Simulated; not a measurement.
**TiI4 (database structure): how the settings move a single-point run**

How sensitive is a single-point run of TiI4 (database structure) to its settings? A reference run comes first, then four runs with altered input.

Program: an electronic-structure code. Level of theory: reference: DFT r2SCAN, plane waves, PAW, scalar-relativistic, no spin polarisation. These are calculated values, not measurements.

## (1) The system as given

Symmetry: C2/c, No. 15, monoclinic system. Conventional cell: a = 13.259 Å, b = 8.100 Å, c = 6.880 Å, α = 90.00°, β = 90.65°, γ = 90.00°. I (site symmetry 1) has 1 Ti at 2.57 Å as nearest neighbours. Around I (site symmetry 1) lie 2 Ti at 2.76 to 2.95 Å. Ti (site symmetry 2) is surrounded by 6 I at 2.57 to 2.95 Å.

Structure file:

```xyz
10
Lattice="6.6296 4.0501 0.0000 6.6296 -4.0501 0.0000 0.0781 0.0000 -6.8799" Properties=species:S:1:pos:R:3 pbc="T T T"
I     8.3471   -2.9833   -4.1438
I     5.0291   -2.9833   -6.1761
I     4.9901    2.9833   -2.7362
I     8.3081    2.9833   -0.7038
I     5.1559    0.9098   -6.3600
I     8.2204    0.9098   -3.9600
I     8.1814   -0.9098   -0.5200
I     5.1168   -0.9098   -2.9200
Ti    6.6881   -1.3025   -5.1600
Ti    6.6491    1.3025   -1.7200
```

## (2) Reference

File input.yaml:

```yaml
crystal:
  lattice:
    - [6.629606, 4.050088, 0.0]
    - [6.629606, -4.050088, 0.0]
    - [0.078053, 0.0, -6.879944]
  atoms:
    - { symbol: I, position: [0.25769, 0.99429, 0.6023] }
    - { symbol: I, position: [0.00571, 0.74231, 0.8977] }
    - { symbol: I, position: [0.74231, 0.00571, 0.3977] }
    - { symbol: I, position: [0.99429, 0.25769, 0.1023] }
    - { symbol: I, position: [0.49573, 0.27109, 0.92442] }
    - { symbol: I, position: [0.72891, 0.50427, 0.57558] }
    - { symbol: I, position: [0.50427, 0.72891, 0.07558] }
    - { symbol: I, position: [0.27109, 0.49573, 0.42442] }
    - { symbol: Ti, position: [0.3392, 0.6608, 0.75] }
    - { symbol: Ti, position: [0.6608, 0.3392, 0.25] }
  symmetry: { tolerance: 0.0003 }
kpoints:
  mp_grid: { grid: [3, 3, 3], shift: [0, 0, 0] }
magnetization:
  spin_polarized: false
scf:
  occupations: { method: fermi_dirac, width: 0.0283 }
hamiltonian:
  pseudopotentials: { kind: paw }
  xc: r2scan
basis:
  ecutwfc: 500
output:
  forces: true
  stress: true
  eigenvalues: true
```

The run is started by

```bash
$ dft run input.yaml --threads 1 --pin off --max-ram 2560MiB --backend cpu --events-out ev --progress --plain --runs-dir out
```

## (3) Variant: mp_grid.shift [0.5, 0.5, 0.5], preconditioner ldos, mixing.algorithm anderson, mixing.beta 0.3

Changes to input.yaml since step 2:

```diff
@@ -18,3 +18,3 @@
 kpoints:
-  mp_grid: { grid: [3, 3, 3], shift: [0, 0, 0] }
+  mp_grid: { grid: [3, 3, 3], shift: [0.5, 0.5, 0.5] }
 magnetization:
@@ -23,2 +23,3 @@
   occupations: { method: fermi_dirac, width: 0.0283 }
+  mixing: { preconditioner: ldos, algorithm: anderson, beta: 0.3 }
 hamiltonian:
```

## (4) Changing settings: mp_grid.shift [0.5, 0.5, 0.5]

Changes to input.yaml since step 2:

```diff
@@ -18,3 +18,3 @@
 kpoints:
-  mp_grid: { grid: [3, 3, 3], shift: [0, 0, 0] }
+  mp_grid: { grid: [3, 3, 3], shift: [0.5, 0.5, 0.5] }
 magnetization:
```

## (5) Variant: occupations.method tetrahedron, ecutwfc 500 eV, xc_grid 2, width left out

Changes to input.yaml since step 2:

```diff
@@ -22,3 +22,3 @@
 scf:
-  occupations: { method: fermi_dirac, width: 0.0283 }
+  occupations: { method: tetrahedron }
 hamiltonian:
@@ -27,3 +27,4 @@
 basis:
-  ecutwfc: 500
+  ecutwfc: "500 eV"
+  xc_grid: 2
 output:
```

## (6) Changing settings: preconditioner kerker_dos, chi_scale 0.1

Changes to input.yaml since step 2:

```diff
@@ -23,2 +23,4 @@
   occupations: { method: fermi_dirac, width: 0.0283 }
+  mixing: { preconditioner: kerker_dos }
+  initial_density: { chi_scale: 0.1 }
 hamiltonian:
```

Before running it: what results should come out? Wanted: for each run, ending; energy change; pressure; gap; force.

The runs gave:

| run | ending | energy change | pressure (GPa) | gap (eV) | force (eV/Å) | cycles | time |
| --- | --- | --- | --- | --- | --- | --- | --- |
| reference | converged | 0 | 1.0 | 1.14 | 0.12 | 9 | 32 s |
| 1: mp_grid.shift [0.5, 0.5, 0.5], preconditioner ldos, mixing.algorithm anderson, mixing.beta 0.3 | converged | -1.0 meV/atom | 1.0 | 1.30 | 0.13 | 10 | 38 s |
| 2: mp_grid.shift [0.5, 0.5, 0.5] | converged | -1.0 meV/atom | 1.0 | 1.30 | 0.13 | 9 | 36 s |
| 3: occupations.method tetrahedron, ecutwfc 500 eV, xc_grid 2, width left out | converged | 0.0 meV/atom (σ→0) | 1.0 | 1.14 | 0.12 | 9 | 32 s |
| 4: preconditioner kerker_dos, chi_scale 0.1 | converged | 0.0 meV/atom | 1.0 | 1.14 | 0.12 | 14 | 54 s |

Residual by cycle in the longest SCF loop of each run; runs are numbered as in the table. The quantity is the density residual dr2, in eV.

```csv
cycle,reference,run 1,run 2,run 3,run 4
1,2.17,2.15,2.15,2.17,483
2,5.08,12.7,5.01,5.63,72.9
3,0.0786,0.118,0.0777,0.0865,61
5,7.9e-4,0.00187,4.0e-4,9.4e-4,7.33
6,6.1e-4,1.2e-4,5.8e-4,2.6e-4,23.8
7,2.9e-5,2.0e-5,1.3e-5,8.5e-5,0.342
8,2.0e-7,1.5e-6,3.1e-7,1.8e-6,0.104
9,1.5e-8,2.3e-7,2.5e-8,9.9e-9,0.0288
10,-,2.6e-8,-,-,0.00311
12,-,-,-,-,1.8e-5
13,-,-,-,-,7.6e-7
14,-,-,-,-,3.2e-9
```

**Reading.** The gap spans 1.14 to 1.30 eV over the reference and the converged variants (gaps read on unlike meshes, which can miss the band edges). The gap of the reference lacks spin-orbit coupling, though the cell holds I.

The gaps are Kohn-Sham values of a semilocal functional, not quasiparticle or optical gaps. Such gaps usually fall short of the measured ones; spin-orbit coupling, left out here, narrows gaps with I, so the two errors partly cancel.

Timing: 5 timed runs behind this (inputs of 10 atoms) took 32 to 54 s of wall time each (median 36 s), on one thread of Intel Xeon 6975P-C (Granite Rapids). The hosts were shared, so the times are rough. The program was a development build.
